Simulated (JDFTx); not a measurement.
Runs of JDFTx 1.7.0 (patched build) on HfS2. Symmetry: P-3m1, No. 164, trigonal system. Conventional cell: a = 3.640 Å, b = 3.640 Å, c = 6.056 Å, α = 90.00°, β = 90.00°, γ = 120.00°. Hf (site symmetry -3m) has 6 S at 2.54 Å as nearest neighbours. S (site symmetry 3m) is surrounded by 3 Hf at 2.54 Å. The cell is a database's computed one.

```csv
task,level,potentials or basis,cell,max SCF steps,SCF threshold on the energy,solver of the electrons,further solve for the empty bands,band ratio of the Davidson solver,gap on the mesh (eV),pressure (GPa),relaxed volume (Å³/atom),largest force (eV/Å)
single point,PBEsol,PseudoDojo-SR-PBEsol-0.4.1-standard,as given,100,1e-09 Ha,scf,yes,-,1.14,-1.6,-,0.04
single point,LDA,PseudoDojo-SR-LDA-0.4.1-standard,as given,100,1e-09 Ha,scf,yes,-,1.07,(b),-,(a)
relaxation of cell and atoms,LDA,PseudoDojo-SR-LDA-0.4.1-standard,relaxed,100,1e-09 Ha,scf,no,-,0.64,0.0,20.59,-
relaxation of cell and atoms,PBEsol,PseudoDojo-SR-PBEsol-0.4.1-standard,relaxed,100,1e-09 Ha,scf,no,-,1.00,0.0,22.23,-
```

Alike in all rows: no spin polarisation; k mesh 8 × 8 × 5; cutoff (eV) 789; smearing fermi-dirac 0.05 eV.

Question: Estimate the missing entries.

Answer: (a) 0.30; (b) -4.6.

Caveats: spin-orbit coupling is left out, which moves the levels of the heavy elements; an odd mesh through Γ misses points on the zone boundary, where band edges often lie; this functional lacks dispersion, which binds the layers, so the pressure and a relaxed spacing across them are unreliable (some runs); the plane waves are those of the starting cell, so after so large a change of volume the result is rough (some runs).

A k mesh can miss the band edges, and the runs leave out spin-orbit coupling on Hf.

Runs at the PBE level aren't shown here.

Wall times with 3 atoms in the input: LDA single point, 2.8 min; PBEsol single point, 2.8 min; PBEsol cell relaxation, 20 min; LDA cell relaxation, 43 min. They ran on one thread of Arm Neoverse V1 or Arm Neoverse V2. Launch command: `jdftx -c 1 -i HfS2.in -o HfS2.out`. The times give a sense of scale, and aren't a controlled comparison. The hosts were shared with other jobs.
